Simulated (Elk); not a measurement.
# AlPt (Pm-3m) in Elk: equation of state

Aim: energy against volume of AlPt in PBEsol, for its equilibrium volume and stiffness.

All numbers are computed with Elk 11.2.3 (patched build); they aren't measurements. Logs are shortened: lines on timing, memory, paths and dates and some standing lists are left out, and cuts for length are marked.

## (1) Starting point

The structure is cubic, space group Pm-3m (No. 221). The conventional cell has a = 3.092 Å, b = 3.092 Å, c = 3.092 Å, α = 90.00°, β = 90.00°, γ = 90.00°. Pt (site symmetry m-3m) has 8 Al at 2.68 Å as nearest neighbours. Around Al (site symmetry m-3m) lie 8 Pt at 2.68 Å.

Measurements of this composition are mostly on another form, of space group No. 198.

## (2) Equation of state, PBEsol, 13.89 Å³/atom (volume scaled by 0.94)

elk.in reads:

```
tasks
  0

xctype
  22

rgkmax
  10.0

gmaxvr
  20.0

lmaxapw
  10

lmaxo
  8

nrmtscf
  1.5

nxlo
  2

lorbcnd
  .true.

nempty
  8

epspot
  1e-06

epsengy
  1e-05

maxscl
  120

stype
  3

swidth
  0.001837466

tforce
  .true.

sppath
  './'

avec
  5.72291371152 0.00000000000 0.00000000000
  0.00000000000 5.72291371152 0.00000000000
  0.00000000000 0.00000000000 5.72291371152

atoms
  2
  'Pt.in'
  1
  0.5000000000 0.5000000000 0.5000000000   0.000 0.000 0.000
  'Al.in'
  1
  0.0000000000 0.0000000000 0.0000000000   0.000 0.000 0.000

ngridk
  9 9 9
```

Pt.in reads:

```
 'Pt'                                       : spsymb
 'platinum'                                 : spname
  -78.0000                                  : spzn
   355605.4401                              : spmass
  0.226455E-06    2.6500    42.0382    700    : rminsp, rmt, rmaxsp, nrmt
  22                                        : nstsp
   1   0   1   2.00000  T                   : nsp, lsp, ksp, occsp, spcore
   2   0   1   2.00000  T
   2   1   1   2.00000  T
   2   1   2   4.00000  T
   3   0   1   2.00000  T
   3   1   1   2.00000  T
   3   1   2   4.00000  T
   3   2   2   4.00000  T
   3   2   3   6.00000  T
   4   0   1   2.00000  T
   4   1   1   2.00000  T
   4   1   2   4.00000  T
   4   2   2   4.00000  T
   4   2   3   6.00000  T
   4   3   3   6.00000  F
   4   3   4   8.00000  F
   5   0   1   2.00000  T
   5   1   1   2.00000  F
   5   1   2   4.00000  F
   5   2   2   4.00000  F
   5   2   3   5.00000  F
   6   0   1   1.00000  F
   1                                        : apword
    0.1500   0  F                           : apwe0, apwdm, apwve
   0                                        : nlx
   7                                        : nlorb
   0   2                                    : lorbl, lorbord
    0.1500   0  F                           : lorbe0, lorbdm, lorbve
    0.1500   1  F
   1   2                                    : lorbl, lorbord
    0.1500   0  F                           : lorbe0, lorbdm, lorbve
    0.1500   1  F
   2   2                                    : lorbl, lorbord
    0.1500   0  F                           : lorbe0, lorbdm, lorbve
    0.1500   1  F
   3   2                                    : lorbl, lorbord
    0.1500   0  F                           : lorbe0, lorbdm, lorbve
    0.1500   1  F
   3   2                                    : lorbl, lorbord
    0.1500   0  F                           : lorbe0, lorbdm, lorbve
   -2.5235   0  T
   1   2                                    : lorbl, lorbord
    0.1500   0  F                           : lorbe0, lorbdm, lorbve
   -1.9151   0  T
   2   2                                    : lorbl, lorbord
    0.1500   0  F                           : lorbe0, lorbdm, lorbve
   -0.2143   0  T
```

Al.in reads:

```
 'Al'                                       : spsymb
 'aluminium'                                : spname
  -13.0000                                  : spzn
   49184.33496                              : spmass
  0.554700E-06    2.0800    55.3437    400    : rminsp, rmt, rmaxsp, nrmt
   6                                        : nstsp
   1   0   1   2.00000  T                   : nsp, lsp, ksp, occsp, spcore
   2   0   1   2.00000  T
   2   1   1   2.00000  F
   2   1   2   4.00000  F
   3   0   1   2.00000  F
   3   1   1   1.00000  F
   1                                        : apword
    0.1500   0  F                           : apwe0, apwdm, apwve
   0                                        : nlx
  4    : nlorb
   0   2                                    : lorbl, lorbord
    0.1500   0  F                           : lorbe0, lorbdm, lorbve
    0.1500   1  F
   1   2                                    : lorbl, lorbord
    0.1500   0  F                           : lorbe0, lorbdm, lorbve
    0.1500   1  F
   1   2                                    : lorbl, lorbord
    0.1500   0  F                           : lorbe0, lorbdm, lorbve
   -2.5562   0  T
   2   2
    0.3000   0  F
    0.3000   1  F
```

Potentials or basis: APW+lo converged.

Launch:

```sh
$ OMP_NUM_THREADS=2 elk
```

INFO.OUT:

```text
┌─────────────────────────┐
│ Elk code version 11.2.3 │
└─────────────────────────┘

All units are atomic (Hartree, Bohr, etc.)

┌─────────────────────────────────────────────────┐
│ Ground-state run starting from atomic densities │
└─────────────────────────────────────────────────┘

Lattice vectors :
   5.722913712       0.000000000       0.000000000
   0.000000000       5.722913712       0.000000000
   0.000000000       0.000000000       5.722913712

Reciprocal lattice vectors :
   1.097899711       0.000000000       0.000000000
   0.000000000       1.097899711       0.000000000
   0.000000000       0.000000000       1.097899711

Unit cell volume      :    187.4353896
Brillouin zone volume :    1.323390497

Muffin-tin inner radius fraction :   0.1000000000E-01

Nuclei treated as point charges

Species : 1 (Pt)
 parameters loaded from : Pt.in
 name : platinum
 nuclear charge    :   -78.00000000
 electronic charge :    78.00000000
 atomic mass :    355605.4401
 muffin-tin radius :    2.650000000
 number of radial points in muffin-tin :   1049
 inner part over the whole radius :   0.9893722384E-02
 number on inner part of muffin-tin    :    759
 approximate nuclear radius :   0.1029052813E-03
 number of mesh points to nuclear radius :    411
 atomic positions (lattice), magnetic fields (Cartesian) :
  1 :   0.00000000  0.00000000  0.00000000    0.00000000  0.00000000  0.00000000

Species : 2 (Al)
 parameters loaded from : Al.in
 name : aluminium
 nuclear charge    :   -13.00000000
 electronic charge :    13.00000000
 atomic mass :    49184.33496
 muffin-tin radius :    2.080000000
 number of radial points in muffin-tin :    597
 inner part over the whole radius :   0.9893666544E-02
 number on inner part of muffin-tin    :    420
 approximate nuclear radius :   0.5839653600E-04
 number of mesh points to nuclear radius :    195
 atomic positions (lattice), magnetic fields (Cartesian) :
  1 :   0.50000000  0.50000000  0.50000000    0.00000000  0.00000000  0.00000000

Total number of atoms per unit cell :    2
Total muffin-tin volume :    115.6463694
 ratio of muffin-tin to unit cell volume :   0.6169932454

Spin treatment :
 spin-unpolarised

Number of Bravais lattice symmetries :   48
Number of crystal symmetries         :   48
Crystal has inversion symmetry
Real symmetric eigensolver will be used

k-point grid :      9     9     9
k-point offset :    0.000000000       0.000000000       0.000000000
k-point set is reduced with full crystal symmetry group
Total number of k-points :       35

Muffin-tin radius times maximum |G+k| :    10.00000000
 using average radius
Maximum |G+k| for APW functions       :    4.228329810
Maximum (1/2)|G+k|²                   :    8.939386490
Maximum |G| for potential and density :    20.00000000
Constant for pseudocharge density :   13
 order of it for each species :   20  20
 order of it for pair densities of each species (exact exchange by exxq0 0: 22) :   20  15
Radial integration step length :    1

G-vector grid sizes :     40    40    40
Number of G-vectors :    25341

Maximum angular momentum used for
 APW functions            :   10
 outer part of muffin-tin :    8
 inner part of muffin-tin :    2

Total nuclear charge    :   -91.00000000
Total core charge       :    52.00000000
Total valence charge    :    39.00000000
Total excess charge     :    0.000000000
Total electronic charge :    91.00000000

Effective Wigner radius, rₛ :   0.7892971426

Number of empty states         :     16
Total number of valence states :     36
Total number of core states    :     52

Conduction state local-orbitals added automatically
Third-order local-orbitals added for an l without core states : F
Total number of local-orbitals :    241

Exchange-correlation functional :     22     0     0
 PBEsol, Phys. Rev. Lett. 100, 136406 (2008)
 gradient requirement :    1
 generalised gradient approximation (GGA)

Smearing type :    3
[... 16 lines left out ...]

Energies :
 Fermi                       :     0.28672574569419
 sum of occupied eigenvalues :     -11460.920068762
 electron kinetic            :      21335.223526040
 core electron kinetic       :      20457.029016513
 Coulomb                     :     -39649.797878342
 Coulomb potential           :     -32321.016937718
 nuclear-nuclear             :     -1692.1404255513
 electron-nuclear            :     -43627.775629326
 Madelung                    :     -23489.289409483
 xc potential                :     -475.12665708388
 exchange                    :     -363.90852610675
 correlation                 :     -5.9685627827392
 electron entropic           :    -0.35507830273374E-03
 total energy                :     -18684.451796269

Density of states at Fermi energy :    35.35843928
 (states/Hartree/unit cell)

Estimated indirect band gap :   0.6427879913E-03
 from k-point 13 to k-point 30
Estimated direct band gap   :   0.2519527374E-01
 at k-point 35

Charges :
 core                        :    52.00000000
 valence                     :    39.00000000
 interstitial                :    2.865307535
 muffin-tins (core leakage)
  species : 1 (Pt)
   atom 1                    :    76.96732955     (  0.4009920536E-03)
  species : 2 (Al)
   atom 1                    :    11.16736292     (  0.9535669804E-03)
 total in muffin-tins        :    88.13469247
 total calculated charge     :    90.99878722
 total charge                :    91.00000000
 error                       :   0.1212777033E-02

┌─────────────────┐
│ Loop number : 2 │
└─────────────────┘

Energies :
 Fermi                       :     0.28741681780652
 sum of occupied eigenvalues :     -11461.019860995
 electron kinetic            :      21335.150025005
 core electron kinetic       :      20456.815075374
 Coulomb                     :     -39650.105411104
 Coulomb potential           :     -32320.633226446
 nuclear-nuclear             :     -1692.1404255513
 electron-nuclear            :     -43628.782563190
 Madelung                    :     -23489.788797881
 xc potential                :     -475.53665955359
 exchange                    :     -363.92463873414
 correlation                 :     -5.9686978351343
 electron entropic           :    -0.35359709613276E-03
 total energy                :     -18684.849076266

Density of states at Fermi energy :    35.25598287
 (states/Hartree/unit cell)

Estimated indirect band gap :   0.2788334228E-02
 from k-point 30 to k-point 11
Estimated direct band gap   :   0.2567114845E-01
 at k-point 35

Charges :
 core                        :    52.00000000
 valence                     :    39.00000000
 interstitial                :    2.857592986
 muffin-tins (core leakage)
  species : 1 (Pt)
   atom 1                    :    76.97925806     (  0.3997566128E-03)
  species : 2 (Al)
   atom 1                    :    11.16314895     (  0.9532757719E-03)
 total in muffin-tins        :    88.14240701
 total calculated charge     :    90.99878870
 total charge                :    91.00000000
 error                       :   0.1211301906E-02

RMS change in Kohn-Sham potential (target) :   0.4171802894     (  0.1000000000E-05)
Absolute change in total energy (target)   :   0.3972799965     (  0.1000000000E-04)

[... 14 loops left out; their totals and residuals stand in TOTENERGY.OUT and RMSDVS.OUT ...]

┌──────────────────┐
│ Loop number : 17 │
└──────────────────┘

Energies :
 Fermi                       :     0.44828501287455
 sum of occupied eigenvalues :     -11451.343446398
 electron kinetic            :      21344.856796066
 core electron kinetic       :      20458.056738186
 Coulomb                     :     -39658.467216121
 Coulomb potential           :     -32308.546902954
 nuclear-nuclear             :     -1692.1404255513
 electron-nuclear            :     -43657.693194828
 Madelung                    :     -23504.193764643
 xc potential                :     -487.65333950905
 exchange                    :     -364.40678041242
 correlation                 :     -5.9728350557480
 electron entropic           :    -0.25248939042873E-03
 total energy                :     -18683.990288012

Density of states at Fermi energy :    23.15590845
 (states/Hartree/unit cell)

Estimated indirect band gap :   0.2756347942E-02
 from k-point 18 to k-point 13
Estimated direct band gap   :   0.6135928254E-01
 at k-point 34

Charges :
 core                        :    52.00000000
 valence                     :    39.00000000
 interstitial                :    2.619173402
 muffin-tins (core leakage)
  species : 1 (Pt)
   atom 1                    :    77.31622739     (  0.3594525168E-03)
  species : 2 (Al)
   atom 1                    :    11.06459921     (  0.9053626856E-03)
 total in muffin-tins        :    88.38082660
 total calculated charge     :    90.99887246
 total charge                :    91.00000000
 error                       :   0.1127542860E-02

RMS change in Kohn-Sham potential (target) :   0.1188669390E-07 (  0.1000000000E-05)
Absolute change in total energy (target)   :   0.6554528227E-05 (  0.1000000000E-04)

Convergence targets achieved

┌──────────────────┐
│ Loop number : 18 │
└──────────────────┘

Energies :
 Fermi                       :     0.44828501430776
 sum of occupied eigenvalues :     -11451.343446193
 electron kinetic            :      21344.856796017
 core electron kinetic       :      20458.056738162
 Coulomb                     :     -39658.467216121
 Coulomb potential           :     -32308.546903007
 nuclear-nuclear             :     -1692.1404255513
 electron-nuclear            :     -43657.693194774
 Madelung                    :     -23504.193764618
 xc potential                :     -487.65333920371
 exchange                    :     -364.40678041157
 correlation                 :     -5.9728350557000
 electron entropic           :    -0.25248938987429E-03
 total energy                :     -18683.990288060

Density of states at Fermi energy :    23.15590838
 (states/Hartree/unit cell)

Estimated indirect band gap :   0.2756347961E-02
 from k-point 18 to k-point 13
Estimated direct band gap   :   0.6135928260E-01
 at k-point 34

Charges :
 core                        :    52.00000000
 valence                     :    39.00000000
 interstitial                :    2.619173402
 muffin-tins (core leakage)
  species : 1 (Pt)
   atom 1                    :    77.31622739     (  0.3594525188E-03)
  species : 2 (Al)
   atom 1                    :    11.06459921     (  0.9053626869E-03)
 total in muffin-tins        :    88.38082660
 total calculated charge     :    90.99887246
 total charge                :    91.00000000
 error                       :   0.1127542864E-02

┌──────────────────────────────┐
│ Self-consistent loop stopped │
└──────────────────────────────┘

Warning : core states of species 1 leak from the muffin-tin :   0.3594525188E-03

Warning : core states of species 2 leak from the muffin-tin :   0.9053626869E-03

Wrote STATE.OUT

Warning : forces can be off the total's slope at a low rgkmax or by a GGA

Forces :
 species :    1 (Pt)
  atom :    1
   Hellmann-Feynman          :     0.00000000    0.00000000    0.00000000
   IBS                       :    -0.00000000    0.00000000    0.00000000
   total force               :     0.00000000    0.00000000    0.00000000
   total magnitude           :     0.00000000
 species :    2 (Al)
  atom :    1
   Hellmann-Feynman          :     0.00000000    0.00000000    0.00000000
   IBS                       :    -0.00000000   -0.00000000    0.00000000
   total force               :    -0.00000000   -0.00000000    0.00000000
   total magnitude           :     0.00000000
```

Wall time 32 s (2 threads of Arm Neoverse V2, shared host); peak memory 0.15 GiB.

Results:

```
Free energy                          : -508417.2763 eV
Band gap on the k mesh               : none (metal or under the smearing width)
Density of states at the Fermi level : 0.85 states/eV per cell
```

Caveat: some core charge leaks from the spheres.

## (3) Equation of state, PBEsol, 14.18 Å³/atom (volume scaled by 0.96)

elk.in: that of step 2 with these lines changed.

```diff
@@ -52,5 +52,5 @@
 avec
-  5.72291371152 0.00000000000 0.00000000000
-  0.00000000000 5.72291371152 0.00000000000
-  0.00000000000 0.00000000000 5.72291371152
+  5.76321724852 0.00000000000 0.00000000000
+  0.00000000000 5.76321724852 0.00000000000
+  0.00000000000 0.00000000000 5.76321724852
```

Pt.in is that of step 2.

Al.in is that of step 2.

Potentials or basis: APW+lo converged.

Launch:

```sh
$ OMP_NUM_THREADS=2 elk
```

It took 32 s on 2 threads of Arm Neoverse V2, shared host; peak memory 0.15 GiB.

Results (log left out):

```yaml
Free_energy: -508417.2931 eV
Band_gap_on_the_k_mesh: none (metal or under the smearing width)
Density_of_states_at_the_Fermi_level: 0.84 states/eV per cell
```

Caveat: some core charge leaks from the spheres.

## (4) Equation of state, PBEsol, 14.48 Å³/atom (volume scaled by 0.98)

elk.in: that of step 3 with these lines changed.

```diff
@@ -52,5 +52,5 @@
 avec
-  5.76321724852 0.00000000000 0.00000000000
-  0.00000000000 5.76321724852 0.00000000000
-  0.00000000000 0.00000000000 5.76321724852
+  5.80296483036 0.00000000000 0.00000000000
+  0.00000000000 5.80296483036 0.00000000000
+  0.00000000000 0.00000000000 5.80296483036
```

Pt.in is that of step 3.

Al.in is that of step 3.

Launch:

```sh
$ OMP_NUM_THREADS=2 elk
```

Run time: 33 s. Hardware: 2 threads of Arm Neoverse V2, shared host; peak memory 0.15 GiB.

It converged, with:

```
Free energy                          : -508417.2936 eV
Band gap on the k mesh               : none (metal or under the smearing width)
Density of states at the Fermi level : 0.84 states/eV per cell
```

Caveat: some core charge leaks from the spheres.

## (5) Equation of state, PBEsol, 15.07 Å³/atom (volume scaled by 1.02)

elk.in: that of step 4 with these lines changed.

```diff
@@ -52,5 +52,5 @@
 avec
-  5.80296483036 0.00000000000 0.00000000000
-  0.00000000000 5.80296483036 0.00000000000
-  0.00000000000 0.00000000000 5.80296483036
+  5.88086627141 0.00000000000 0.00000000000
+  0.00000000000 5.88086627141 0.00000000000
+  0.00000000000 0.00000000000 5.88086627141
```

Pt.in is that of step 4.

Al.in is that of step 4.

Launch:

```sh
$ OMP_NUM_THREADS=2 elk
```

Wall time 34 s (2 threads of Arm Neoverse V2, shared host); peak memory 0.15 GiB.

It converged, with:

* Free energy: -508417.2525 eV
* Band gap on the k mesh: none (metal or under the smearing width)
* Density of states at the Fermi level: 0.85 states/eV per cell

Caveat: some core charge leaks from the spheres.

## (6) Equation of state, PBEsol, 15.36 Å³/atom (volume scaled by 1.04)

elk.in: that of step 5 with these lines changed.

```diff
@@ -52,5 +52,5 @@
 avec
-  5.88086627141 0.00000000000 0.00000000000
-  0.00000000000 5.88086627141 0.00000000000
-  0.00000000000 0.00000000000 5.88086627141
+  5.91905478480 0.00000000000 0.00000000000
+  0.00000000000 5.91905478480 0.00000000000
+  0.00000000000 0.00000000000 5.91905478480
```

Pt.in is that of step 5.

Al.in is that of step 5.

Potentials or basis: APW+lo converged.

Launch:

```sh
$ OMP_NUM_THREADS=2 elk
```

It took 36 s on 2 threads of Arm Neoverse V2, shared host; peak memory 0.16 GiB.

Results (log left out):

- Free energy: -508417.2141 eV
- Band gap on the k mesh: none (metal or under the smearing width)
- Density of states at the Fermi level: 0.86 states/eV per cell

Caveat: some core charge leaks from the spheres.

## (7) Equation of state, PBEsol, 15.66 Å³/atom (volume scaled by 1.06)

elk.in: that of step 6 with these lines changed.

```diff
@@ -52,5 +52,5 @@
 avec
-  5.91905478480 0.00000000000 0.00000000000
-  0.00000000000 5.91905478480 0.00000000000
-  0.00000000000 0.00000000000 5.91905478480
+  5.95675678724 0.00000000000 0.00000000000
+  0.00000000000 5.95675678724 0.00000000000
+  0.00000000000 0.00000000000 5.95675678724
```

Pt.in is that of step 6.

Al.in is that of step 6.

Launch:

```sh
$ OMP_NUM_THREADS=2 elk
```

It took 34 s on 2 threads of Arm Neoverse V2, shared host; peak memory 0.16 GiB.

It converged, with:

| Quantity | Value |
| --- | --- |
| Free energy | -508417.1656 eV |
| Band gap on the k mesh | none (metal or under the smearing width) |
| Density of states at the Fermi level | 0.87 states/eV per cell |

Caveat: some core charge leaks from the spheres.

## (8) Equation of state, PBEsol

This step only gathers the single runs of the series.

Results:

```yaml
Equilibrium_volume: 14.34 Å³/atom
Bulk_modulus: 202 GPa
Pressure_derivative_of_the_bulk_modulus: 4.8
```

Energy against volume, from the lowest point:
| volume (Å³/atom) | energy (meV/atom) |
| --- | --- |
| 13.888 | 8.61 |
| 14.183 | 0.22 |
| 14.478 | 0.00 |
| 14.774 | 7.04 |
| 15.069 | 20.51 |
| 15.365 | 39.72 |
| 15.660 | 63.99 |

Spin-orbit coupling is left out, which matters for the levels of Pt.
